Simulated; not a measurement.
## Calculated ⁴³Ca NMR of the central transition for NaCaBe2B2O6F

Cell: a refined structure from the COD, ions relaxed with PBE at fixed cell.

```cif
data_NaCaBe2B2O6F
_symmetry_space_group_name_H-M 'Cc'
_symmetry_Int_Tables_number 9
_cell_length_a 4.6232
_cell_length_b 8.0080
_cell_length_c 14.1820
_cell_angle_alpha 90.000
_cell_angle_beta 90.000
_cell_angle_gamma 90.000
loop_
_atom_site_label
_atom_site_type_symbol
_atom_site_symmetry_multiplicity
_atom_site_Wyckoff_symbol
_atom_site_fract_x
_atom_site_fract_y
_atom_site_fract_z
Na Na 4 a 0.1158 0.9968 0.1377
Ca Ca 4 a 0.1046 0.0102 0.8881
Be5 Be 4 a 0.5812 0.1608 0.0259
Be7 Be 4 a 0.6099 0.1815 0.2507
B9 B 4 a 0.6279 0.8474 0.2772
B11 B 4 a 0.5900 0.8194 0.9995
O13 O 4 a 0.4681 0.9757 0.0039
O15 O 4 a 0.3777 0.2981 0.9756
O17 O 4 a 0.4220 0.6791 0.0143
O19 O 4 a 0.7526 0.0038 0.2682
O21 O 4 a 0.3356 0.8313 0.2638
O23 O 4 a 0.3068 0.2170 0.3046
F F 4 a 0.5060 0.1932 0.1390
```

One atom of each set is listed; the run and its k-mesh use a cell of 26 atoms with edges of 4.62, 4.62, 14.18 Å.

Computed with an electronic-structure code: DFT, PBE, plane waves and PAW, scalar-relativistic, 420 eV cutoff, Γ-centred 5×5×2 k-points, Fermi–Dirac smearing 0.02 eV.

⁴³Ca has I = 7/2 and Q = -40.80 mb (Pyykkö 2018); at 11.7 T its Larmor frequency is ν₀ = 33.6 MHz. Only the quadrupole interaction is simulated: positions count from each site's isotropic chemical shift, and J coupling is left out, as are shift anisotropy and dipolar coupling, which fast spinning averages.

Simulated pattern of one Ca site (fast magic-angle spinning, Gaussian broadening 0.08 kHz):

offset (kHz), height and a bar:
```
   -1.884          0 
   -1.803          5 #
   -1.722          8 ##
   -1.642          9 ###
   -1.561          9 ###
   -1.480          9 ###
   -1.399         10 ###
   -1.319         20 ######
   -1.238         40 ############
   -1.157         49 ###############
   -1.076         73 ######################
   -0.996         92 ############################
   -0.915         72 ######################
   -0.834         64 ###################
   -0.753         63 ###################
   -0.673         64 ###################
   -0.592         69 #####################
   -0.511         84 #########################
   -0.431        100 ##############################
   -0.350         77 #######################
   -0.269         63 ###################
   -0.188         53 ################
   -0.108         20 ######
   -0.027          1
```

(1) Which |C_Q| and η does the pattern imply?

## Answers

(1) The pattern spans 1.69 kHz before broadening and its centre of gravity is at -0.735 kHz, which fixes P_Q; the places of the horns and steps fix η. That gives P_Q = 3.11 MHz, |C_Q| = 3.06 MHz and η = 0.31. The sign of C_Q can't be read from the pattern.

The relaxation (8 steps) took 2.9 min of wall time (2.9 min of CPU time) and 0.86 GiB at its peak, on 1 thread of Intel Xeon Platinum 8559C (Emerald Rapids) (x86_64; 4 cores open to the job, memory cap 3.0 GiB, no GPU), a shared host with a load of 0.7 a core.
